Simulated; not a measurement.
Geometry optimisation: input, command and trajectory.

```yaml
crystal:
  lattice:
    - [3.155780283, 0.0, 0.0]
    - [0.0, 3.6357895488, 0.0]
    - [0.0, 0.0, 7.8430728142]
  atoms:
    - { symbol: Al, position: [0.0, 0.5, 0.1058600774] }
    - { symbol: Al, position: [0.5, 0.0, 0.8941399226] }
    - { symbol: Cl, position: [0.5, 0.5, 0.3197030867] }
    - { symbol: Cl, position: [0.0, 0.0, 0.6802969133] }
    - { symbol: O, position: [0.5, 0.5, 0.9500976661] }
    - { symbol: O, position: [0.0, 0.0, 0.0499023339] }
basis:
  ecutwfc: 420
kpoints:
  mp_grid: { grid: [8, 6, 4] }
hamiltonian:
  xc: pbe
  dispersion: d3bj
scf:
  occupations: { method: gaussian, width: 0.02 }
output:
  forces: true
  stress: true
  eigenvalues: true
relax:
  adjacent_minimum: "off"
  f_tol: 0.005
  max_steps: 80
  cell: { stress_tol: 0.05 }
```

```bash
dft run input.yaml --threads 1 --pin off --max-ram 2560MiB --backend cpu --events-out ev --progress --plain --runs-dir out
```

Computed with an electronic-structure code, DFT PBE+D3(BJ), scalar-relativistic, plane waves, PAW.

Of 5 frames 4 are shown, positions in Å and forces in eV/Å; the SCF threshold varies from step to step. Steps run on the plane waves of an earlier cell, with a Pulay correction in the pressure. The basis is chosen afresh for the last frame, the zero of the energies, and at times for earlier ones too; energy and pressure step there, also at an unchanged geometry.

```xyz
6
Lattice="3.1558 0.0000 0.0000 0.0000 3.6358 0.0000 0.0000 0.0000 7.8431" Properties=species:S:1:pos:R:3:forces:R:3 pbc="T T T" step=1 free_energy_over_end_meV_per_atom=0.02 pressure_GPa=-0.10
Al    0.0000    1.8179    0.8303    0.0000    0.0000   -0.0101
Al    1.5779    0.0000    7.0128    0.0000    0.0000    0.0101
Cl    1.5779    1.8179    2.5075    0.0000    0.0000    0.0001
Cl    0.0000    0.0000    5.3356    0.0000    0.0000   -0.0001
O     1.5779    1.8179    7.4517    0.0000    0.0000   -0.0069
O     0.0000    0.0000    0.3914    0.0000    0.0000    0.0069
6
Lattice="3.1515 0.0000 0.0000 0.0000 3.6358 0.0000 0.0000 0.0000 7.8525" Properties=species:S:1:pos:R:3:forces:R:3 pbc="T T T" step=2 free_energy_over_end_meV_per_atom=0.00 pressure_GPa=-0.05
Al    0.0000    1.8179    0.8309    0.0000    0.0000   -0.0075
Al    1.5758    0.0000    7.0217    0.0000    0.0000    0.0075
Cl    1.5758    1.8179    2.5097    0.0000    0.0000   -0.0110
Cl    0.0000    0.0000    5.3428    0.0000    0.0000    0.0110
O     1.5758    1.8179    7.4598    0.0000    0.0000    0.0054
O     0.0000    0.0000    0.3927    0.0000    0.0000   -0.0054
6
Lattice="3.1518 0.0000 0.0000 0.0000 3.6358 0.0000 0.0000 0.0000 7.8565" Properties=species:S:1:pos:R:3:forces:R:3 pbc="T T T" step=3 free_energy_over_end_meV_per_atom=0.01 pressure_GPa=-0.02
Al    0.0000    1.8179    0.8303    0.0000    0.0000   -0.0059
Al    1.5759    0.0000    7.0262    0.0000    0.0000    0.0059
Cl    1.5759    1.8179    2.5083    0.0000    0.0000    0.0010
Cl    0.0000    0.0000    5.3481    0.0000    0.0000   -0.0010
O     1.5759    1.8179    7.4639    0.0000    0.0000    0.0029
O     0.0000    0.0000    0.3926    0.0000    0.0000   -0.0029
6
Lattice="3.1517 0.0000 0.0000 0.0000 3.6359 0.0000 0.0000 0.0000 7.8547" Properties=species:S:1:pos:R:3:forces:R:3 pbc="T T T" step=5 free_energy_over_end_meV_per_atom=0.00 pressure_GPa=0.00
Al    0.0000    1.8179    0.8301    0.0000    0.0000   -0.0031
Al    1.5758    0.0000    7.0246    0.0000    0.0000    0.0031
Cl    1.5758    1.8179    2.5082    0.0000    0.0000    0.0009
Cl    0.0000    0.0000    5.3465    0.0000    0.0000   -0.0009
O     1.5758    1.8179    7.4622    0.0000    0.0000    0.0016
O     0.0000    0.0000    0.3925    0.0000    0.0000   -0.0016
```

The run took 36 s on 1 thread of Arm Neoverse V1 (shared host), peak memory 0.4 GiB.